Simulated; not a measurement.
# Rh on a mismatched substrate

Computed with an electronic-structure code, DFT r2SCAN, scalar-relativistic, plane waves, PAW. (500 eV cutoff, 24×24×12 k-mesh, Gaussian smearing of 0.10 eV, no spin polarisation)

Starting point, cell and atoms relaxed:

```
CELL_PARAMETERS angstrom
2.70364 0.00000 0.00000
-1.35182 2.34142 0.00000
0.00000 0.00000 4.34862
ATOMIC_POSITIONS crystal
Rh 0.66667 0.33333 0.75000
Rh 0.33333 0.66667 0.25000
```

The a-b plane is strained alike in both directions, as on a substrate, while c and the atoms relax within the symmetry that the strain leaves. Stress is positive in compression; energies are free energies at the smearing used, per atom. In a metal the modulus and the response of c depend on the k mesh and the smearing, and in simple metals such as Al they can be off by tens of per cent.

```
strain (%) c (Å)  σ in plane (GPa)  ΔE (meV/atom)
      -6.0  4.5803             42.60         186.00
      -4.0  4.5047             24.16          73.57
      -2.0  4.4281             10.19          16.00
      +0.0  4.3486             -0.28           0.00
      +2.0  4.2835             -8.77          16.72
      +4.0  4.2107            -14.51          57.48
      +6.0  4.1415            -18.82         115.62
```

Q: Get the biaxial modulus twice, from the stresses and from the energies of the innermost pair.

A: From stress: M = −Δσ/Δε = (10.19 − (-8.77)) / 0.040 = 474 GPa. Two in-plane directions each store σε/2, so the energy density is Mε²: M = (mean ΔE)/(V ε²) = 16.36 meV / (13.764 Å³ × 0.020²) × 0.16022 GPa Å³/meV = 476 GPa. The two agree.

Q: How well does Mε², with M from the stresses, predict the outermost points?

A: 146.6 meV predicted against 186.0 computed at -6.0 %; 146.6 meV predicted against 115.6 computed at +6.0 %. Compression costs more than stretching, the usual sign of bonds that stiffen as they shorten.

Q: How does c respond, and up to what thickness can a film with 1 % or 2 % misfit stay coherent on a thick substrate?

A: c answers with ε_c = −0.83 ε. In an isotropic solid that ratio is 2ν/(1 − ν), so ν = r/(2 + r) = 0.29. A film of thickness h stores Mε²h per area, 47.4 mJ/m² per nm at 1 %. The Matthews–Blakeslee balance for pure edge misfit dislocations, h = b/(8πf(1 + ν)) × (ln(h/b) + 1), with b taken as the in-plane vector a = 2.70 Å, solved by iteration, gives 2.8 nm at f = 1 % and 0.9 nm at 2 %. This is an isotropic estimate in which the moduli cancel; the real Burgers vector, glide system, anisotropy and slow kinetics can shift it by a factor of a few, mostly upward.

This form isn't the element's structure at ambient conditions.

Wall-clock times with 2 atoms in the input, where recorded: r2SCAN single point, 21 s; r2SCAN cell relaxation (6 runs), 96 s to 2 min each. They ran on one thread of Intel Xeon Platinum 8375C (Ice Lake). Launch command: `dft run input.yaml --threads 1 --pin off --max-ram 2560MiB --backend cpu --events-out ev --progress --plain --runs-dir out`. The times give a sense of scale, and aren't a controlled comparison. The hosts were shared with other jobs. The program was a development build.
